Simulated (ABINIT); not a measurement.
# PbSe (Clausthalite) (Fm-3m) in ABINIT: settings compared

Aim: see how the results for PbSe (Clausthalite) move with the level of theory and the settings. Levels: HCTH407, r2SCAN, revPBE, LDA, PBE+D3. Tasks: equation of state, band structure.

Everything below comes from runs of ABINIT 10.8.3 (patched build). Logs are shortened: lines on timing, memory, paths and dates and some standing lists are left out, and cuts for length are marked. The log counts tension as positive stress, the text compression.

**What was measured.**

From a printed reference work, monograph, for a bulk crystal of PbSe at 4.2 K: band gap 0.15 eV (direct).

The runs below are set against these values where they give the same quantity.

## 1. Starting point

Symmetry: Fm-3m, No. 225, cubic system. Conventional cell: a = 6.121 Å, b = 6.121 Å, c = 6.121 Å, α = 90.00°, β = 90.00°, γ = 90.00°. Around Pb (site symmetry m-3m) lie 6 Se at 3.06 Å. Se (site symmetry m-3m) has 6 Pb at 3.06 Å as nearest neighbours.

## 2. Equation of state, HCTH407

Contents of run.abi:

```
# Datasets: one volume each
ndtset 7
getwfk -1
scalecart1 3*0.9795861087
scalecart2 3*0.9864848297
scalecart3 3*0.9932883884
scalecart4 3*1.0000000000
scalecart5 3*1.0066227096
scalecart6 3*1.0131594038
scalecart7 3*1.0196128224

# Pseudopotentials
pp_dirpath "./"
pseudos "Pb.GGA_PBE-JTH_sp.xml, Se.GGA_PBE-JTH.xml"

# Structure
acell 8.1795146323 8.1795146323 8.1795146323
rprim
     0.0000000000     0.7071067812     0.7071067812
     0.7071067812     0.0000000000     0.7071067812
     0.7071067812     0.7071067812     0.0000000000
ntypat 2
znucl 82 34
natom 2
typat 1 2
xred
     0.0000000000     0.0000000000     0.0000000000
     0.5000000000     0.5000000000     0.5000000000

# Plane-wave basis
ecut 15.0
pawecutdg 30.0

# k points
kptopt 1
ngkpt 8 8 8
nshiftk 1
shiftk 0.0 0.0 0.0

# Exchange and correlation
ixc 27

# Bands and occupations
nband 9
occopt 3
tsmear 0.00183747

# SCF cycle
nstep 100
tolvrs 1.0e-9

# Output
iomode 3
prtwf 1
prtden 0
prteig 0
prtebands 0
enunit 2
```

Potentials or basis: JTH PAW PBE v2.0 sp.

Launch:

```console
$ abinit run.abi > log 2>&1
```

run.abo:

```text
.Version 10.8.3 of ABINIT
 DATASET    1 : space group Fm -3 m (#225); Bravais cF (face-center cubic)
================================================================================
 Values of the parameters that define the memory need for DATASET  1.
     intxc =       0    ionmov =       0      iscf =       7    lmnmax =      13
     lnmax =       5     mgfft =      30  mpssoang =       3    mqgrid =    3001
     natom =       2  nloc_mem =       2    nspden =       1   nspinor =       1
    nsppol =       1      nsym =      48    n1xccc =       1    ntypat =       2
    occopt =       3   xclevel =       2
       mpw =        1036          nfft =       27000          nkpt =          29
 PAW method is used; the additional fine FFT grid is defined by:
   mgfftf=        40    nfftf =     64000
================================================================================
================================================================================
[... 71 lines left out ...]
 DATASET    7 : space group Fm -3 m (#225); Bravais cF (face-center cubic)
================================================================================
 Values of the parameters that define the memory need for DATASET  7.
     intxc =       0    ionmov =       0      iscf =       7    lmnmax =      13
     lnmax =       5     mgfft =      30  mpssoang =       3    mqgrid =    3001
     natom =       2  nloc_mem =       2    nspden =       1   nspinor =       1
    nsppol =       1      nsym =      48    n1xccc =       1    ntypat =       2
    occopt =       3   xclevel =       2
       mpw =        1155          nfft =       27000          nkpt =          29
 PAW method is used; the additional fine FFT grid is defined by:
   mgfftf=        45    nfftf =     91125
================================================================================
================================================================================

--------------------------------------------------------------------------------
------------- Echo of variables that govern the present computation ------------
--------------------------------------------------------------------------------
 -outvars: echo values of preprocessed input variables --------
            acell      8.1795146323E+00  8.1795146323E+00  8.1795146323E+00 Bohr
              amu      2.07200000E+02  7.89600000E+01
             ecut      1.50000000E+01 Hartree
           enunit           2
           getwfk          -1
             iscf           7
              ixc          27
           jdtset        1    2    3    4    5    6    7
         kptrlatt        8    0    0      0    8    0      0    0    8
          kptrlen1     6.41003113E+01
          kptrlen2     6.45517368E+01
          kptrlen3     6.49969353E+01
          kptrlen4     6.54361171E+01
          kptrlen5     6.58694815E+01
          kptrlen6     6.62972173E+01
          kptrlen7     6.67195040E+01
            natom           2
            nband           9
           ndtset           7
            ngfft          30      30      30
          ngfftdg1         40      40      40
          ngfftdg2         40      40      40
          ngfftdg3         45      45      45
          ngfftdg4         45      45      45
          ngfftdg5         45      45      45
          ngfftdg6         45      45      45
          ngfftdg7         45      45      45
             nkpt          29
            nstep         100
             nsym          48
           ntypat           2
           occopt           3
        pawecutdg      3.00000000E+01 Hartree
         pawxcdev           0
           prtden           0
        prtebands           0
           prteig           0
            rprim1     0.0000000000E+00  6.9267198023E-01  6.9267198023E-01
                       6.9267198023E-01  0.0000000000E+00  6.9267198023E-01
                       6.9267198023E-01  6.9267198023E-01  0.0000000000E+00
            rprim2     0.0000000000E+00  6.9755011263E-01  6.9755011263E-01
                       6.9755011263E-01  0.0000000000E+00  6.9755011263E-01
                       6.9755011263E-01  6.9755011263E-01  0.0000000000E+00
            rprim3     0.0000000000E+00  7.0236095512E-01  7.0236095512E-01
                       7.0236095512E-01  0.0000000000E+00  7.0236095512E-01
                       7.0236095512E-01  7.0236095512E-01  0.0000000000E+00
            rprim4     0.0000000000E+00  7.0710678120E-01  7.0710678120E-01
                       7.0710678120E-01  0.0000000000E+00  7.0710678120E-01
                       7.0710678120E-01  7.0710678120E-01  0.0000000000E+00
            rprim5     0.0000000000E+00  7.1178974407E-01  7.1178974407E-01
                       7.1178974407E-01  0.0000000000E+00  7.1178974407E-01
                       7.1178974407E-01  7.1178974407E-01  0.0000000000E+00
            rprim6     0.0000000000E+00  7.1641188486E-01  7.1641188486E-01
                       7.1641188486E-01  0.0000000000E+00  7.1641188486E-01
                       7.1641188486E-01  7.1641188486E-01  0.0000000000E+00
            rprim7     0.0000000000E+00  7.2097514092E-01  7.2097514092E-01
                       7.2097514092E-01  0.0000000000E+00  7.2097514092E-01
                       7.2097514092E-01  7.2097514092E-01  0.0000000000E+00
          spgroup         225
           tolvrs      1.00000000E-09
           tsmear      1.83747000E-03 Hartree
            typat      1  2
           useylm           1
           xangst1     0.0000000000E+00  0.0000000000E+00  0.0000000000E+00
                       2.9981702216E+00  2.9981702216E+00  2.9981702216E+00
           xangst2     0.0000000000E+00  0.0000000000E+00  0.0000000000E+00
                       3.0192847920E+00  3.0192847920E+00  3.0192847920E+00
           xangst3     0.0000000000E+00  0.0000000000E+00  0.0000000000E+00
                       3.0401081039E+00  3.0401081039E+00  3.0401081039E+00
           xangst4     0.0000000000E+00  0.0000000000E+00  0.0000000000E+00
                       3.0606499980E+00  3.0606499980E+00  3.0606499980E+00
           xangst5     0.0000000000E+00  0.0000000000E+00  0.0000000000E+00
                       3.0809197941E+00  3.0809197941E+00  3.0809197941E+00
           xangst6     0.0000000000E+00  0.0000000000E+00  0.0000000000E+00
                       3.1009263272E+00  3.1009263272E+00  3.1009263272E+00
           xangst7     0.0000000000E+00  0.0000000000E+00  0.0000000000E+00
                       3.1206779828E+00  3.1206779828E+00  3.1206779828E+00
            xcart1     0.0000000000E+00  0.0000000000E+00  0.0000000000E+00
                       5.6657205977E+00  5.6657205977E+00  5.6657205977E+00
            xcart2     0.0000000000E+00  0.0000000000E+00  0.0000000000E+00
                       5.7056213530E+00  5.7056213530E+00  5.7056213530E+00
            xcart3     0.0000000000E+00  0.0000000000E+00  0.0000000000E+00
                       5.7449717096E+00  5.7449717096E+00  5.7449717096E+00
            xcart4     0.0000000000E+00  0.0000000000E+00  0.0000000000E+00
                       5.7837902634E+00  5.7837902634E+00  5.7837902634E+00
            xcart5     0.0000000000E+00  0.0000000000E+00  0.0000000000E+00
                       5.8220946267E+00  5.8220946267E+00  5.8220946267E+00
            xcart6     0.0000000000E+00  0.0000000000E+00  0.0000000000E+00
                       5.8599014950E+00  5.8599014950E+00  5.8599014950E+00
            xcart7     0.0000000000E+00  0.0000000000E+00  0.0000000000E+00
                       5.8972267147E+00  5.8972267147E+00  5.8972267147E+00
             xred      0.0000000000E+00  0.0000000000E+00  0.0000000000E+00
                       5.0000000000E-01  5.0000000000E-01  5.0000000000E-01
            znucl       82.00000   34.00000

================================================================================

 chkinp: Checking input parameters for consistency, jdtset=   1.

 chkinp: Checking input parameters for consistency, jdtset=   2.

 chkinp: Checking input parameters for consistency, jdtset=   3.

 chkinp: Checking input parameters for consistency, jdtset=   4.
[... 31 lines left out ...]
 getcut: wavevector=  0.0000  0.0000  0.0000  ngfft=  30  30  30
         ecut(hartree)=     15.000   => boxcut(ratio)=   2.14992

 Fine grid specifications (used for densities):

 getcut: wavevector=  0.0000  0.0000  0.0000  ngfft=  40  40  40
         ecut(hartree)=     30.000   => boxcut(ratio)=   2.02472

--- Pseudopotential description ------------------------------------------------
- pspini: atom type   1  psp file is ./Pb.GGA_PBE-JTH_sp.xml
 Pseudopotential format is: paw10
 basis_size (lnmax)=  5 (lmn_size= 13), orbitals=   0   0   1   1   2
 Spheres core radius: rc_sph= 2.91365156
 Shapefunction is SIN type: shapef(r)=[sin(pi*r/rshp)/(pi*r/rshp)]**2
 Radius for shape functions =  2.21205640
 Compensation charge density is not taken into account in XC energy/potential

- pspini: atom type   2  psp file is ./Se.GGA_PBE-JTH.xml
 Pseudopotential format is: paw10
 basis_size (lnmax)=  4 (lmn_size=  8), orbitals=   0   0   1   1
 Spheres core radius: rc_sph= 2.21132333
 Shapefunction is BESSEL type: shapef(r,l)=aa(1,l)*jl(q(1,l)*r)+aa(2,l)*jl(q(2,l)*r)
 Radius for shape functions =  2.00656599
 Compensation charge density is not taken into account in XC energy/potential

   7.20428178E+02                                ecore*ucvol(ha*bohr**3)
--------------------------------------------------------------------------------

================================================================================

--- !BeginCycle
iteration_state: {dtset: 1, }
solver: {iscf: 7, nstep: 100, nline: 4, wfoptalg: 10, }
tolerances: {tolvrs: 1.00E-09, }
...

     iter   Etot(hartree)      deltaE(h)  residm     vres2
 ETOT  1  -13.213850748089    -1.321E+01 1.058E-01 1.328E+02
 ETOT  2  -13.353656760852    -1.398E-01 1.050E-02 2.004E+01
 ETOT  3  -13.355257093768    -1.600E-03 1.266E-04 2.375E+00
 ETOT  4  -13.355511001590    -2.539E-04 4.173E-05 4.236E-01
 ETOT  5  -13.355516845540    -5.844E-06 3.014E-06 8.042E-02
 ETOT  6  -13.355523567639    -6.722E-06 5.012E-06 6.421E-03
 ETOT  7  -13.355524280906    -7.133E-07 1.815E-06 1.060E-03
 ETOT  8  -13.355524411275    -1.304E-07 3.744E-06 1.321E-04
 ETOT  9  -13.355524417249    -5.974E-09 1.339E-06 3.039E-05
 ETOT 10  -13.355524419494    -2.245E-09 2.731E-06 9.000E-07
 ETOT 11  -13.355524419700    -2.058E-10 9.456E-07 1.206E-07
[... 1285 lines left out ...]
 Cartesian components of stress tensor (hartree/bohr^3)
  sigma(1 1)= -4.62945698E-05  sigma(3 2)=  0.00000000E+00
  sigma(2 2)= -4.62945698E-05  sigma(3 1)=  0.00000000E+00
  sigma(3 3)= -4.62945698E-05  sigma(2 1)=  0.00000000E+00

-Cartesian components of stress tensor (GPa)         [Pressure=  1.3620E+00 GPa]
- sigma(1 1)= -1.36203327E+00  sigma(3 2)=  0.00000000E+00
- sigma(2 2)= -1.36203327E+00  sigma(3 1)=  0.00000000E+00
- sigma(3 3)= -1.36203327E+00  sigma(2 1)=  0.00000000E+00

== END DATASET(S) ==============================================================
================================================================================

 -outvars: echo values of variables after computation  --------
            acell      8.1795146323E+00  8.1795146323E+00  8.1795146323E+00 Bohr
           etotal1    -1.3355524420E+01
           etotal2    -1.3357520851E+01
           etotal3    -1.3359155183E+01
           etotal4    -1.3360457768E+01
           etotal5    -1.3361465307E+01
           etotal6    -1.3362194068E+01
           etotal7    -1.3362685062E+01
            fcart1    -0.0000000000E+00 -0.0000000000E+00 -0.0000000000E+00
                      -0.0000000000E+00 -0.0000000000E+00 -0.0000000000E+00
            fcart2    -0.0000000000E+00 -0.0000000000E+00 -0.0000000000E+00
                      -0.0000000000E+00 -0.0000000000E+00 -0.0000000000E+00
            fcart3    -0.0000000000E+00 -0.0000000000E+00 -0.0000000000E+00
                      -0.0000000000E+00 -0.0000000000E+00 -0.0000000000E+00
            fcart4    -0.0000000000E+00 -0.0000000000E+00 -0.0000000000E+00
                      -0.0000000000E+00 -0.0000000000E+00 -0.0000000000E+00
            fcart5    -0.0000000000E+00 -0.0000000000E+00 -0.0000000000E+00
                      -0.0000000000E+00 -0.0000000000E+00 -0.0000000000E+00
            fcart6    -0.0000000000E+00 -0.0000000000E+00 -0.0000000000E+00
                      -0.0000000000E+00 -0.0000000000E+00 -0.0000000000E+00
            fcart7    -0.0000000000E+00 -0.0000000000E+00 -0.0000000000E+00
                      -0.0000000000E+00 -0.0000000000E+00 -0.0000000000E+00
            rprim1     0.0000000000E+00  6.9267198023E-01  6.9267198023E-01
[... 30 lines left out ...]
           strten6    -7.5997395632E-05 -7.5997395632E-05 -7.5997395632E-05
                       0.0000000000E+00  0.0000000000E+00  0.0000000000E+00
           strten7    -4.6294569780E-05 -4.6294569780E-05 -4.6294569780E-05
                       0.0000000000E+00  0.0000000000E+00  0.0000000000E+00
           xangst1     0.0000000000E+00  0.0000000000E+00  0.0000000000E+00
                       2.9981702216E+00  2.9981702216E+00  2.9981702216E+00
           xangst2     0.0000000000E+00  0.0000000000E+00  0.0000000000E+00
                       3.0192847920E+00  3.0192847920E+00  3.0192847920E+00
           xangst3     0.0000000000E+00  0.0000000000E+00  0.0000000000E+00
                       3.0401081039E+00  3.0401081039E+00  3.0401081039E+00
           xangst4     0.0000000000E+00  0.0000000000E+00  0.0000000000E+00
                       3.0606499980E+00  3.0606499980E+00  3.0606499980E+00
           xangst5     0.0000000000E+00  0.0000000000E+00  0.0000000000E+00
                       3.0809197941E+00  3.0809197941E+00  3.0809197941E+00
           xangst6     0.0000000000E+00  0.0000000000E+00  0.0000000000E+00
                       3.1009263272E+00  3.1009263272E+00  3.1009263272E+00
           xangst7     0.0000000000E+00  0.0000000000E+00  0.0000000000E+00
                       3.1206779828E+00  3.1206779828E+00  3.1206779828E+00
             xred      0.0000000000E+00  0.0000000000E+00  0.0000000000E+00
                       5.0000000000E-01  5.0000000000E-01  5.0000000000E-01
 Calculation completed.
```

Run time: 96 s. Hardware: 1 thread of Arm Neoverse V1, shared host; peak memory 0.15 GiB.

Results:

* Equilibrium volume: 31.43 Å³/atom (rough: see the caveat)
* Bulk modulus: 39 GPa (rough)

Energy against volume, from the lowest point:
```tsv
volume (Å³/atom)	energy (meV/atom)
26.951	97.43
27.524	70.26
28.097	48.03
28.671	30.30
29.244	16.60
29.818	6.68
30.391	0.00
```

Caveat: pressures at fixed basis lie under the slope of the energies; the minimum lies near or beyond the end of the volumes run; the PAW data sets were made with another functional, which shifts forces and pressure a little; this set keeps more shells in the core, which shifts pressures and gaps. Spin-orbit coupling is left out, which matters for the levels of Pb.

## 3. Band structure, r2SCAN

Contents of run.abi:

```
# Datasets: ground state, then fixed potential
ndtset 2

# Pseudopotentials
pp_dirpath "./"
pseudos "Pb.LDA_PW-JTH_sp.xml, Se.LDA_PW-JTH.xml"

# Structure
acell 3*1.0
rprim
     0.0000000000     5.7837902633     5.7837902633
     5.7837902633     0.0000000000     5.7837902633
     5.7837902633     5.7837902633     0.0000000000
ntypat 2
znucl 82 34
natom 2
typat 1 2
xcart
     0.0000000000     0.0000000000     0.0000000000
     5.7837902633     5.7837902633     5.7837902633

# Plane-wave basis
ecut 18.0
pawecutdg 36.0

# Exchange and correlation
ixc -497498
usekden 1
pawxcdev 0

# Bands and occupations
occopt 3
tsmear 0.05 eV

# SCF cycle
nstep 100

# Output
iomode 3
prtwf 0
prteig 0
prtebands 0
enunit 2
prtden1 1
prtkden1 1

# Dataset 1
kptopt1 1
ngkpt1 8 8 8
nshiftk1 1
shiftk1 0.0 0.0 0.0
nband1 9
tolvrs1 1.0e-7

# Dataset 2: bands along G-X-W-K-G-L-U-W-L-K
iscf2 -2
getden2 1
getkden2 1
nband2 13
nbdbuf2 2
tolwfr2 1.0e-12
kptopt2 -9
ndivsm2 8
prteig2 1
prtvol2 -3
kptbounds2
     0.0000000000     0.0000000000     0.0000000000
     0.5000000000     0.0000000000     0.5000000000
     0.5000000000     0.2500000000     0.7500000000
     0.3750000000     0.3750000000     0.7500000000
     0.0000000000     0.0000000000     0.0000000000
     0.5000000000     0.5000000000     0.5000000000
     0.6250000000     0.2500000000     0.6250000000
     0.5000000000     0.2500000000     0.7500000000
     0.5000000000     0.5000000000     0.5000000000
     0.3750000000     0.3750000000     0.7500000000
```

Potentials or basis: JTH PAW LDA v2.0 sp.

Launch:

```console
$ abinit run.abi > log 2>&1
```

Run time: 3.2 min. Hardware: 1 thread of Arm Neoverse V1, shared host; peak memory 0.16 GiB.

Results (log left out):

```
Free energy                                           : 1380.8220 eV
Pressure                                              : 1.3 GPa
Band gap on the k mesh                                : 0.62 eV, direct
Band gap along the path                               : 0.62 eV, direct
Valence electrons inside the program's atomic spheres : Pb 2.51; Se 3.95
```

Levels at the corners of the path, in eV from the valence-band top:
```tsv
point	band 3	band 4	band 5	band 6	band 7	band 8
Γ	-1.94	-1.94	-1.94	5.08	5.08	5.08
X	-5.11	-3.33	-3.33	4.01	6.03	6.03
W	-4.35	-4.35	-0.85	2.18	5.38	5.38
K	-4.70	-2.82	-2.45	3.74	4.30	5.90
Γ	-1.94	-1.94	-1.94	5.08	5.08	5.08
L	-1.58	-1.58	0.00	0.62	1.93	1.93
U	-4.70	-2.82	-2.45	3.74	4.30	5.90
W	-4.35	-4.35	-0.85	2.18	5.38	5.38
L	-1.58	-1.58	0.00	0.62	1.93	1.93
K	-4.70	-2.82	-2.45	3.74	4.30	5.90
```

Caveat: totals of a meta-GGA on PAW files have another zero than those of a GGA; the PAW data sets were made with another functional, which shifts forces and pressure a little; spin-orbit coupling is left out, which as a rule narrows the gap of such compounds by several tenths of an eV; this set keeps more shells in the core, which shifts pressures and gaps.

[end of part 1 of 2]
